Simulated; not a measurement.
A plane-wave DFT run (scalar-relativistic PAW potentials unless the input names others): input and command.

```yaml
crystal:
  lattice:
    - [3.4136613173, 0.0, 0.0]
    - [-1.7068306587, 2.9563174207, 0.0]
    - [0.0, 0.0, 11.1107288422]
  atoms:
    - { symbol: Sn, position: [0.0, 0.0, 0.0], spin: 2.0 }
    - { symbol: Sn, position: [0.3333333333, 0.6666666667, 0.25] }
    - { symbol: Sn, position: [0.0, 0.0, 0.5] }
    - { symbol: Sn, position: [0.6666666667, 0.3333333333, 0.75] }
basis:
  ecutwfc: 420
kpoints:
  mp_grid: { grid: [12, 12, 4] }
hamiltonian:
  xc: pbe
scf:
  occupations: { method: gaussian, width: 0.1 }
  max_iter: 60
output:
  forces: true
  eigenvalues: true
  stress: true
```

```bash
dft run input.yaml --threads 1 --pin off --max-ram 2560MiB --backend cpu --events-out ev --progress --plain --runs-dir out
```

Q: What will the program do with this input?

A: The program refuses it, because of a moment without spin polarisation (crystal.atoms[0].spin: not typed → 2.0). Without that key it is accepted.

Abridged log:
```
Error: inconsistent input (magnetization.spin_polarized): false but per-atom `spin:`, `per_species`, `initial_magnetization`, `magnetic_field`, or `spin_locking` is set
```